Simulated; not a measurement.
## CuAu: the effect of functional

The system is CuAu.

```
Au Cu
1.0
     1.45261    0.83867    4.28436
    -1.45261    0.83867    4.28436
     0.00000   -1.67733    4.28436
Au Cu
1 1
Direct
  0.00000 0.00000 0.00000
  0.50000 0.50000 0.50000
```

The cell comes from a database or a generator and needn't be the stable form of this composition.

The cell isn't the ideal one: volume scaled by 1.02.

Alike in all runs:

- Program: an electronic-structure code
- Task: single point
- Potentials or basis: all-electron LAPW, scalar-relativistic
- Cutoff: 269 eV (chosen from the basis error)
- Basis error allowed: 0.001 eV/atom
- k mesh: 11 × 11 × 11
- Occupations: fermi-dirac, width 0.05 eV
- Spin: no spin polarisation

| functional | pressure (GPa) |
| --- | --- |
| LDA | -14.9 |
| PBEsol | -10.3 |
| r2SCAN | ? |

What does the run with functional r2SCAN give?

Pressure -7.1 GPa.

Wall-clock times with 2 atoms in the input: PBEsol single point, 53 s; LDA single point, 60 s; r2SCAN single point, 65 s. They ran on one thread of Intel Xeon at 2.7 GHz. Each time covers all that its run computed. The hosts were shared with other jobs. The program was a development build.
